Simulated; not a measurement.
## TiSe2: equation of state with r2SCAN

TiSe2:

```
Se Ti
1.0
     3.53600    0.00000    0.00000
    -1.76800    3.06227    0.00000
     0.00000    0.00000    6.00400
Se Ti
2 1
Direct
  0.66667 0.33333 0.74480
  0.33333 0.66667 0.25520
  0.00000 0.00000 0.00000
```

```json
{
 "Program": "unnamed code",
 "Task": "equation of state",
 "Functional": "r2SCAN",
 "Potentials or basis": "all-electron LAPW, scalar-relativistic",
 "Basis error allowed": "0.002 eV/atom",
 "k mesh": "9 × 9 × 5",
 "Occupations": "fermi-dirac, width 0.05 eV",
 "Spin": "no spin polarisation"
}
```

```json
{
  "Equilibrium volume": "21.89 Å³/atom",
  "Bulk modulus at fixed shape and positions": "86 GPa",
  "Pressure derivative of the bulk modulus": "3.9"
}
```

Energy against volume, from the lowest point:
| volume (Å³/atom) | energy (meV/atom) |
| --- | --- |
| 20.371 | 31.02 |
| 20.804 | 14.96 |
| 21.237 | 4.85 |
| 21.671 | 0.04 |
| 22.104 | 0.00 |
| 22.538 | 4.40 |
| 22.971 | 12.76 |

All runs of the series together: 37 s on 2 threads of AMD EPYC 9R45 96-Core Processor (Zen 5) (shared host).

Caveat: the cell was scaled at fixed shape and fractional positions, which overstates the stiffness of a crystal with free parameters, most of all of layers and chains.
